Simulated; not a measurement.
Crystal: TlBi2.

```
Bi Tl
1.0
     5.70866    0.00000    0.00000
    -2.85433    4.94385    0.00000
     0.00000    0.00000    3.39376
Bi Tl
2 1
Direct
  0.33333 0.66667 0.50000
  0.66667 0.33333 0.50000
  0.00000 0.00000 0.00000
```

The cell is a database's computed one.

Program: an electronic-structure code. Alike in all runs: task band structure; potentials or basis built-in PAW; cell as given; cutoff (eV) 420; smearing fermi-dirac 0.05 eV.

Problem. Order these runs on this cell by their pressure, lowest first.
A. level BLYP; spin off; k mesh 6 × 6 × 8
B. level PBEsol; spin SOC, no magnetisation; k mesh 5 × 5 × 6
C. level RPBE; spin off; k mesh 6 × 6 × 8

Solution. B (-1.2 GPa), C (2.3 GPa), A (4.4 GPa).

Caveats: the PAW data sets come from PBE, with cores solved anew for the run's functional, which leaves a small shift of forces and pressure.

Runs at the PBE level aren't shown here.

Cost: 3 timed runs behind this (inputs of 3 atoms) needed 15 s to 2.4 min of wall time each, on one thread of Intel Xeon at 2.3 GHz. The hosts were shared, so the times are rough. The program was a development build.
